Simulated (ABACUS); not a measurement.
# ThP: equation of state with PBE

ThP:

```xyz
2
Lattice="0.0000 2.9120 2.9120 2.9120 0.0000 2.9120 2.9120 2.9120 0.0000" Properties=species:S:1:pos:R:3 pbc="T T T"
Th    2.9120    2.9120    2.9120
P     0.0000    0.0000    0.0000
```

* Program: ABACUS 3.10.1
* Task: equation of state
* Functional: PBE
* Potentials or basis: PseudoDojo NC SR 0.4.1 PBE standard, unnamed-code NC actinides
* Cutoff: 952 eV
* Density cutoff: 3810 eV
* Basis: plane waves
* k mesh: 8 × 8 × 8
* Occupations: fermi-dirac, width 0.05 eV
* Spin: no spin polarisation

The equilibrium volume is 25.15 Å³/atom, the bulk modulus is 112 GPa and the pressure derivative of the bulk modulus is 4.2.

Energy against volume, from the lowest point:
```
volume (Å³/atom)  energy (meV/atom)
          23.705              32.04
          24.199              13.35
          24.693               2.94
          25.187               0.00
          25.681               3.79
          26.175              13.65
```

All runs of the series together: 63 s on 4 threads of Intel(R) Xeon(R) Platinum 8559C (Emerald Rapids) (shared host).

 PBE usually gives volumes a little too large and moduli too small.
